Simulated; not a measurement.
# BW₂: a line through an energy map

Aim: follow the energy of BW2 (I4/mcm, No. 140; 6 atoms in the cell) along one coordinate, volume per atom, with the other held at c/a of the conventional cell = 0.814.

Computed with an electronic-structure code (DFT PBE, scalar-relativistic, plane waves, PAW, unless a step's input says otherwise).

15 further runs of the same task are left out: 15 set aside as unsound or not needed.

### Step 1. The system as given

The structure is tetragonal, space group I4/mcm (No. 140). Conventional cell: a = 5.580 Å, b = 5.580 Å, c = 4.790 Å, α = 90.00°, β = 90.00°, γ = 90.00°. B (site symmetry 422) has 8 W at 2.39 Å and 2 B at 2.40 Å as nearest neighbours. W (site symmetry m2m) is surrounded by 4 B at 2.39 Å and 3 W at 2.69 to 2.71 Å.

Structure file:

```cif
data_structure
_symmetry_space_group_name_H-M 'I4/mcm'
_symmetry_Int_Tables_number 140
_cell_length_a 5.5799
_cell_length_b 5.5799
_cell_length_c 4.7903
_cell_angle_alpha 90.000
_cell_angle_beta 90.000
_cell_angle_gamma 90.000
_cell_volume 149.15
loop_
_atom_site_label
_atom_site_type_symbol
_atom_site_symmetry_multiplicity
_atom_site_Wyckoff_symbol
_atom_site_fract_x
_atom_site_fract_y
_atom_site_fract_z
_atom_site_occupancy
B1 B 4 a 0.00000 0.00000 0.25000 1
W1 W 8 h 0.17013 0.67013 0.00000 1
```

This cell was relaxed beforehand with the same method: volume 12.43 Å³/atom, gap on the mesh none (metal).

### Step 2. Plan of the line

The energy is mapped over volume and the cell's shape.

The axes are (1) volume per atom: 7 values from 10.94 to 13.92 Å³; (2) c/a of the conventional cell: 7 values from 0.792 to 0.930.

Nothing else is relaxed (fractional coordinates fixed). Energies count from the relaxed crystal. Points are written as (first, second).

### Step 3. The run at (10.94 Å³, 0.814)

Contents of input.yaml:

```yaml
crystal:
  lattice:
    - [-2.7216806408, 2.7216806408, 2.2149037055]
    - [2.7216806408, -2.7216806408, 2.2149037055]
    - [2.7216806408, 2.7216806408, -2.2149037055]
  atoms:
    - { symbol: B, position: [0.25, 0.25, 0.0] }
    - { symbol: B, position: [0.75, 0.75, 0.0] }
    - { symbol: W, position: [0.6701260166, 0.1701260166, 0.8402520332] }
    - { symbol: W, position: [0.1701260166, 0.3298739834, 0.5] }
    - { symbol: W, position: [0.3298739834, 0.8298739834, 0.1597479667] }
    - { symbol: W, position: [0.8298739834, 0.6701260166, 0.5] }
basis:
  ecutwfc: 520.0
kpoints:
  mp_grid: { grid: [12, 12, 12] }
hamiltonian:
  xc: pbe
  pseudopotentials: { kind: paw }
scf:
  occupations: { method: gaussian, width: 0.15 }
output:
  forces: true
  stress: true
  eigenvalues: true
```

Command:

```bash
> dft run input.yaml --threads 4 --pin off --max-ram 8192MiB --backend cpu --events-out ev --progress --plain --runs-dir out
```

Standard output (excerpt; [...] marks lines left out):

```text
Warning: RAYON_NUM_THREADS=4 ignored (pool sized by the plan → 4); use --threads N
[...]
Pseudopotentials: kind: paw
Pseudopotential: B, paw, valence charge 3, recommended cutoff 420 eV (normal), B.paw
Pseudopotential: W, paw, valence charge 14, recommended cutoff 420 eV (normal), W.paw
Functional definition: PBE
[...]
Crystal: 6 atoms, lattice volume = 65.628 Å³
Basis set: ecut = 520 eV, 1721 PW (Γ), exchange–correlation on 72×72×72 points (8 copies of the dense FFT grid, shifted against one another)
Bands: 38, of which v1, the nominal top of the filled ones, is band 31 counted from 1 (30 counted from 0)
Symmetry: 16 space group operations
Space group: I4/mcm (ITA 140), of the structure as read, at distance tolerance 4.0e-5 Å
k-points: 163 of 1728
[...]
SCF iter   1: F=—  HF=-41851.180381 eV  |F-HF|=—  |Δ(HF+E_count)|=         —  Δρ=4.48e-3  dr2=5.86e-3  ethr=1.77e-3  ⟨swp⟩=5.4  Hψ=24685  notcnv=0
[...]
SCF iter   6: F=-41851.180107 eV  HF=-41851.180107 eV  |F-HF|=3.86e-10  |Δ(HF+E_count)|=   2.07e-9  Δρ=8.91e-7  dr2=6.47e-10  ethr=3.21e-11  ⟨swp⟩=6.5  Hψ=22596  notcnv=0
[...]
SCF converged after 6 iterations
Free energy (F): -41851.180107 eV
[...]
E sigma→0 (E₀):  -41851.162115 eV
Entropy (-TS):   -0.035984 eV (-5.997 meV/atom)
Fermi energy:    24.658774 eV
[...]
--- Forces (eV/Å), atoms counted from 1 ---
  atom   1  B      0.00000000     0.00000000     0.00000000
  atom   2  B     -0.00000000    -0.00000000     0.00000000
  atom   3  W     -0.44996668    -0.44996668     0.00000000
  atom   4  W      0.44996668    -0.44996668    -0.00000000
  atom   5  W      0.44996668     0.44996668     0.00000000
  atom   6  W     -0.44996668     0.44996668    -0.00000000
[...]
--- Stress (GPa, compression-positive) ---
       47.691961       0.000000       0.000000
        0.000000      47.691961       0.000000
        0.000000       0.000000      71.959223
  P = ⅓ Tr σ = 55.7810 GPa (557.810 kbar)
--- Band table (eV; the first three rows and the last of 163) ---
[...]
```

Run time: 13 s. Hardware: 4 threads of Arm Neoverse N1, shared host; peak memory 0.66 GiB.

That is 259 meV/atom from the zero.

### Step 4. Grid point (11.44 Å³, 0.814)

input.yaml: that of step 3 with these lines changed.

```diff
@@ -2,5 +2,5 @@
   lattice:
-    - [-2.7216806408, 2.7216806408, 2.2149037055]
-    - [2.7216806408, -2.7216806408, 2.2149037055]
-    - [2.7216806408, 2.7216806408, -2.2149037055]
+    - [-2.7622940895, 2.7622940895, 2.24795493]
+    - [2.7622940895, -2.7622940895, 2.24795493]
+    - [2.7622940895, 2.7622940895, -2.24795493]
   atoms:
```

Command:

```bash
> dft run input.yaml --threads 4 --pin off --max-ram 8192MiB --backend cpu --events-out ev --progress --plain --runs-dir out
```

Standard output (excerpt; [...] marks lines left out):

```text
[...]
SCF converged after 6 iterations
Free energy (F): -41852.004001 eV
[...]
E sigma→0 (E₀):  -41851.985240 eV
Entropy (-TS):   -0.037522 eV (-6.254 meV/atom)
Fermi energy:    23.496045 eV
[...]
--- Forces (eV/Å), atoms counted from 1 ---
  atom   1  B      0.00000000     0.00000000     0.00000000
  atom   2  B      0.00000000     0.00000000     0.00000000
  atom   3  W     -0.33298874    -0.33298874     0.00000000
  atom   4  W      0.33298874    -0.33298874    -0.00000000
  atom   5  W      0.33298874     0.33298874     0.00000000
  atom   6  W     -0.33298874     0.33298874    -0.00000000
[...]
--- Stress (GPa, compression-positive) ---
       26.467203       0.000000       0.000000
        0.000000      26.467203      -0.000000
       -0.000000       0.000000      47.644237
  P = ⅓ Tr σ = 33.5262 GPa (335.262 kbar)
--- Band table (eV; the first three rows and the last of 163) ---
[...]
```

Run time: 15 s. Hardware: 4 threads of Arm Neoverse N1, shared host; peak memory 0.68 GiB.

Energy on the map's scale: 122 meV/atom.

### Step 5. The run at (11.93 Å³, 0.814)

input.yaml: that of step 4 with these lines changed.

```diff
@@ -2,5 +2,5 @@
   lattice:
-    - [-2.7622940895, 2.7622940895, 2.24795493]
-    - [2.7622940895, -2.7622940895, 2.24795493]
-    - [2.7622940895, 2.7622940895, -2.24795493]
+    - [-2.8017471537, 2.8017471537, 2.2800618337]
+    - [2.8017471537, -2.8017471537, 2.2800618337]
+    - [2.8017471537, 2.8017471537, -2.2800618337]
   atoms:
```

Command:

```bash
> dft run input.yaml --threads 4 --pin off --max-ram 8192MiB --backend cpu --events-out ev --progress --plain --runs-dir out
```

Standard output (excerpt; [...] marks lines left out):

```text
Warning: RAYON_NUM_THREADS=4 ignored (pool sized by the plan → 4); use --threads N
[...]
[... 4 set-up lines as earlier in the session ...]
[...]
Crystal: 6 atoms, lattice volume = 71.592 Å³
Basis set: ecut = 520 eV, 1945 PW (Γ), exchange–correlation on 72×72×72 points (8 copies of the dense FFT grid, shifted against one another)
Bands: 38, of which v1, the nominal top of the filled ones, is band 31 counted from 1 (30 counted from 0)
[... 1 set-up line as earlier in the session ...]
Space group: I4/mcm (ITA 140), of the structure as read, at distance tolerance 4.2e-5 Å
k-points: 163 of 1728
[...]
SCF iter   1: F=—  HF=-41852.453684 eV  |F-HF|=—  |Δ(HF+E_count)|=         —  Δρ=3.93e-3  dr2=4.21e-3  ethr=1.77e-3  ⟨swp⟩=5.2  Hψ=24355  notcnv=0
[...]
SCF iter   6: F=-41852.453917 eV  HF=-41852.453917 eV  |F-HF|=4.44e-10  |Δ(HF+E_count)|=   2.36e-9  Δρ=9.81e-7  dr2=7.34e-10  ethr=3.91e-11  ⟨swp⟩=6.7  Hψ=22188  notcnv=0
[...]
SCF converged after 6 iterations
Free energy (F): -41852.453917 eV
[...]
E sigma→0 (E₀):  -41852.434475 eV
Entropy (-TS):   -0.038884 eV (-6.481 meV/atom)
Fermi energy:    22.422721 eV
[...]
--- Forces (eV/Å), atoms counted from 1 ---
  atom   1  B      0.00000000     0.00000000     0.00000000
  atom   2  B     -0.00000000     0.00000000     0.00000000
  atom   3  W     -0.23281080    -0.23281080     0.00000000
  atom   4  W      0.23281080    -0.23281080     0.00000000
  atom   5  W      0.23281080     0.23281080     0.00000000
  atom   6  W     -0.23281080     0.23281080     0.00000000
[...]
--- Stress (GPa, compression-positive) ---
        9.260231       0.000000       0.000000
        0.000000       9.260231       0.000000
        0.000000       0.000000      27.798606
  P = ⅓ Tr σ = 15.4397 GPa (154.397 kbar)
--- Band table (eV; the first three rows and the last of 163) ---
[...]
```

Wall time 15 s (4 threads of Arm Neoverse N1, shared host); peak memory 0.69 GiB.

On the map this point reads 47 meV/atom.

### Step 6. Point (12.43 Å³, 0.814)

input.yaml: that of step 5 with these lines changed.

```diff
@@ -2,5 +2,5 @@
   lattice:
-    - [-2.8017471537, 2.8017471537, 2.2800618337]
-    - [2.8017471537, -2.8017471537, 2.2800618337]
-    - [2.8017471537, 2.8017471537, -2.2800618337]
+    - [-2.8401321919, 2.8401321919, 2.3112995778]
+    - [2.8401321919, -2.8401321919, 2.3112995778]
+    - [2.8401321919, 2.8401321919, -2.3112995778]
   atoms:
@@ -25 +25,5 @@
   eigenvalues: true
+  write_density: true
+  write_potential: true
+  elf: true
+  volumetric_format: npy
```

Command:

```bash
> dft run input.yaml --threads 4 --pin off --max-ram 8192MiB --backend cpu --events-out ev --progress --plain --runs-dir out
```

Standard output (excerpt; [...] marks lines left out):

```text
Warning: RAYON_NUM_THREADS=4 ignored (pool sized by the plan → 4); use --threads N
[...]
[... 4 set-up lines as earlier in the session ...]
[...]
Crystal: 6 atoms, lattice volume = 74.575 Å³
Basis set: ecut = 520 eV, 2025 PW (Γ), exchange–correlation on 72×72×72 points (8 copies of the dense FFT grid, shifted against one another)
Bands: 38, of which v1, the nominal top of the filled ones, is band 31 counted from 1 (30 counted from 0)
[... 2 set-up lines as earlier in the session ...]
k-points: 163 of 1728
[...]
SCF iter   1: F=—  HF=-41852.599237 eV  |F-HF|=—  |Δ(HF+E_count)|=         —  Δρ=3.80e-3  dr2=4.20e-3  ethr=1.77e-3  ⟨swp⟩=5.0  Hψ=24294  notcnv=0
[...]
SCF iter   6: F=-41852.599491 eV  HF=-41852.599491 eV  |F-HF|=3.42e-10  |Δ(HF+E_count)|=   1.94e-9  Δρ=9.91e-7  dr2=6.48e-10  ethr=3.67e-11  ⟨swp⟩=10.6  Hψ=39288  notcnv=0
[...]
SCF converged after 6 iterations
Free energy (F): -41852.599491 eV
[...]
E sigma→0 (E₀):  -41852.579359 eV
Entropy (-TS):   -0.040263 eV (-6.711 meV/atom)
Fermi energy:    21.429218 eV
[...]
--- Forces (eV/Å), atoms counted from 1 ---
  atom   1  B     -0.00000000     0.00000000     0.00000000
  atom   2  B     -0.00000000    -0.00000000     0.00000000
  atom   3  W     -0.14619685    -0.14619685     0.00000000
  atom   4  W      0.14619685    -0.14619685    -0.00000000
  atom   5  W      0.14619685     0.14619685     0.00000000
  atom   6  W     -0.14619685     0.14619685    -0.00000000
[...]
--- Stress (GPa, compression-positive) ---
       -4.725001       0.000000       0.000000
        0.000000      -4.725001       0.000000
        0.000000       0.000000      11.554945
  P = ⅓ Tr σ = 0.7016 GPa (7.016 kbar)
--- Band table (eV; the first three rows and the last of 163) ---
[...]
```

Run time: 22 s. Hardware: 4 threads of Arm Neoverse N1, shared host; peak memory 0.71 GiB.

Axes a, b and c in the maps are those of this run's conventional cell (a, b, c = 5.680, 5.680, 4.623 Å).

Density in a lattice plane of the grid's cell (edges 5.68 and 5.68 Å, at 0.000 of the third edge), which holds W.

Ten even steps from ' ' (0.29 e/Å³) to '@' (5.28 e/Å³):
```
                          ..::==++==::..        
                          ::**@@@@@@**--        
                          --%%@@##@@%%==..      
    ..------..            --%%@@%%@@%%==..      
  ::++%%@@%%**::          ::++%%@@%%**::        
  --%%@@%%@@%%==..          ..------..          
  --%%@@##@@%%==..                              
  ::**@@@@@@**--                                
  ..::==++==::..                                
                                                
                                  ..::==++==::..
                                  --**@@@@@@**::
                                ..==%%@@##@@%%--
            ..------..          ..==%%@@%%@@%%--
          ::**%%@@%%++::          ::**%%@@%%++::
        ..==%%@@%%@@%%--            ..------..  
        ..==%%@@##@@%%--                        
          --**@@@@@@**::                        
          ..::==++==::..                        
                                                
```
Columns run along the first of these edges and rows up along the second, over one cell in 24 and 20 even steps from the bottom left corner. Atoms in the plane (fractional): W at (0.17, 0.67), W at (0.33, 0.17), W at (0.83, 0.33), W at (0.67, 0.83).

ELF in the same plane.

Ten even steps from ' ' (0.08) to '@' (0.72):
```
**++++====----::::--==++==--++##%%%%**--::--==++
++==--::::::--==++++++--::++@@%%##%%@@##::::==++
--::::::::::::::--++==::::##%%==  --%%%%--..--==
::::==##%%##++::::--==::::##@@==  --%%%%--..----
::++@@@@%%@@@@**::::----::++@@@@%%@@@@**::::----
::##@@==  --%%%%--..----::::==##%%##++::::--==::
::##%%==  --%%%%--..--==--::::::::::::::--++==::
::++@@%%##%%@@##::::==++++==--::::----==++++++--
==--++##%%%%**--..--==++**++++====----::::--==++
++==--::::::::::--==++******++==--::::::::::--==
==++==--::::----====++++**++==--..--**%%%%##++--
::--++++++==----::::--==++++==::::##@@%%##%%@@++
::::==++--::::::::::::::--==--..--%%%%--  ==%%##
::::==--::::++##%%##==::::----..--%%%%--  ==@@##
::----::::**@@@@%%@@@@++::----::::**@@@@%%@@@@++
::----..--%%%%--  ==@@##::::==--::::++##%%##==::
--==--..--%%%%--  ==%%##::::==++--::::::::::::::
++++==::::##@@%%##%%@@++::--++++++==--::::::--==
**++==--::--**%%%%##++--==++==--::::----====++++
****++==--::::::::::--==++==--::::::::::--==++**
```
Columns run along the first of these edges and rows up along the second, over one cell in 24 and 20 even steps from the bottom left corner. Atoms in the plane (fractional): W at (0.17, 0.67), W at (0.33, 0.17), W at (0.83, 0.33), W at (0.67, 0.83).

Both are smooth fields of the valence electrons: close to the nuclei they are not physical.

Maxima of ELF outside the ion cores: 0.73 beside B, off the lines to its neighbours, 0.8 Å from B; 0.49 between the atoms, 1.7 Å from W.

On the map this point reads 22 meV/atom.

### Step 7. The run at (12.93 Å³, 0.814)

input.yaml: that of step 6 with these lines changed.

```diff
@@ -2,5 +2,5 @@
   lattice:
-    - [-2.8401321919, 2.8401321919, 2.3112995778]
-    - [2.8401321919, -2.8401321919, 2.3112995778]
-    - [2.8401321919, 2.8401321919, -2.3112995778]
+    - [-2.8774817313, 2.8774817313, 2.3416946329]
+    - [2.8774817313, -2.8774817313, 2.3416946329]
+    - [2.8774817313, 2.8774817313, -2.3416946329]
   atoms:
@@ -25,5 +25 @@
   eigenvalues: true
-  write_density: true
-  write_potential: true
-  elf: true
-  volumetric_format: npy
```

Command:

```bash
> dft run input.yaml --threads 4 --pin off --max-ram 8192MiB --backend cpu --events-out ev --progress --plain --runs-dir out
```

Standard output (excerpt; [...] marks lines left out):

```text
[...]
SCF converged after 6 iterations
Free energy (F): -41852.497215 eV
[...]
E sigma→0 (E₀):  -41852.476149 eV
Entropy (-TS):   -0.042132 eV (-7.022 meV/atom)
Fermi energy:    20.506768 eV
[...]
--- Forces (eV/Å), atoms counted from 1 ---
  atom   1  B      0.00000000    -0.00000000     0.00000000
  atom   2  B      0.00000000     0.00000000     0.00000000
  atom   3  W     -0.07022603    -0.07022603     0.00000000
  atom   4  W      0.07022603    -0.07022603    -0.00000000
  atom   5  W      0.07022603     0.07022603     0.00000000
  atom   6  W     -0.07022603     0.07022603    -0.00000000
[...]
--- Stress (GPa, compression-positive) ---
      -16.061243       0.000000      -0.000000
        0.000000     -16.061243       0.000000
       -0.000000      -0.000000      -1.723373
  P = ⅓ Tr σ = -11.2820 GPa (-112.820 kbar)
--- Band table (eV; the first three rows and the last of 163) ---
[...]
```

Wall time 15 s (4 threads of Arm Neoverse N1, shared host); peak memory 0.72 GiB.

On the map this point reads 39 meV/atom.

### Step 8. Point (13.92 Å³, 0.814)

input.yaml: that of step 7 with these lines changed.

```diff
@@ -2,5 +2,5 @@
   lattice:
-    - [-2.8774817313, 2.8774817313, 2.3416946329]
-    - [2.8774817313, -2.8774817313, 2.3416946329]
-    - [2.8774817313, 2.8774817313, -2.3416946329]
+    - [-2.9494972958, 2.9494972958, 2.4003008994]
+    - [2.9494972958, -2.9494972958, 2.4003008994]
+    - [2.9494972958, 2.9494972958, -2.4003008994]
   atoms:
```

Command:

```bash
> dft run input.yaml --threads 4 --pin off --max-ram 8192MiB --backend cpu --events-out ev --progress --plain --runs-dir out
```

Standard output (excerpt; [...] marks lines left out):

```text
Warning: RAYON_NUM_THREADS=4 ignored (pool sized by the plan → 4); use --threads N
[...]
[... 4 set-up lines as earlier in the session ...]
[...]
Crystal: 6 atoms, lattice volume = 83.526 Å³
Basis set: ecut = 520 eV, 2209 PW (Γ), exchange–correlation on 72×72×72 points (8 copies of the dense FFT grid, shifted against one another)
Bands: 38, of which v1, the nominal top of the filled ones, is band 31 counted from 1 (30 counted from 0)
[... 1 set-up line as earlier in the session ...]
Space group: I4/mcm (ITA 140), of the structure as read, at distance tolerance 4.4e-5 Å
k-points: 163 of 1728
[...]
SCF iter   1: F=—  HF=-41851.725527 eV  |F-HF|=—  |Δ(HF+E_count)|=         —  Δρ=3.76e-3  dr2=6.30e-3  ethr=1.77e-3  ⟨swp⟩=4.3  Hψ=23775  notcnv=0
[...]
SCF iter   6: F=-41851.725219 eV  HF=-41851.725219 eV  |F-HF|=4.37e-11  |Δ(HF+E_count)|=  2.98e-10  Δρ=7.23e-7  dr2=2.80e-10  ethr=2.63e-11  ⟨swp⟩=6.5  Hψ=22156  notcnv=0
[...]
SCF converged after 6 iterations
Free energy (F): -41851.725219 eV
[...]
E sigma→0 (E₀):  -41851.702238 eV
Entropy (-TS):   -0.045962 eV (-7.660 meV/atom)
Fermi energy:    18.840350 eV
[...]
--- Forces (eV/Å), atoms counted from 1 ---
  atom   1  B      0.00000000     0.00000000     0.00000000
  atom   2  B     -0.00000000     0.00000000    -0.00000000
  atom   3  W      0.05746296     0.05746296     0.00000000
  atom   4  W     -0.05746296     0.05746296     0.00000000
  atom   5  W     -0.05746296    -0.05746296     0.00000000
  atom   6  W      0.05746296    -0.05746296    -0.00000000
[...]
--- Stress (GPa, compression-positive) ---
      -32.655557       0.000000      -0.000000
        0.000000     -32.655557      -0.000000
       -0.000000      -0.000000     -21.446629
  P = ⅓ Tr σ = -28.9192 GPa (-289.192 kbar)
--- Band table (eV; the first three rows and the last of 163) ---
[...]
```

It took 18 s on 4 threads of Arm Neoverse N1, shared host; peak memory 0.76 GiB.

Energy on the map's scale: 168 meV/atom.

### Step 9. Results

```
volume per atom (Å³)  step  energy (meV/atom)  slope (meV/atom per Å³)  pressure (GPa)  largest force on an atom (eV/Å)
               10.94     3                259                     −348              56                             0.64
               11.44     4                122                     −209              34                             0.47
               11.93     5                 47                      −96              15                             0.33
               12.43     6                 22                       −4               1                             0.21
               12.93     7                 39                       70             −11                             0.10
               13.42     –                 90                      131             −21                             0.00
               13.92     8                168                      180             −29                             0.08
```

Energies count from the relaxed crystal. Rows without a step come from runs not printed here or follow by symmetry. Slopes come from the forces (and the stress, where the cell changes), not from differences of energies.

What this shows: Along the line the energy is lowest at 12.43 Å³, 22 meV/atom from the zero. Energies and slopes round the minimum, fitted together, put the minimum at 12.456 Å³, with a curvature of about 160 meV/atom per (Å³)². V·d²E/dV² there is about 330 GPa, a bulk modulus under this line's constraint. The well is lopsided: two grid steps out, the energy rises by 99 meV/atom towards smaller values and 68 meV/atom towards larger ones. The highest point computed, at 10.94 Å³, lies 237 meV/atom above the lowest. This is one cut through a surface in two coordinates; the map's lowest point lies off it. With the other coordinates free, the energies away from the reference would be the same or lower. Spin-orbit coupling is left out for W.
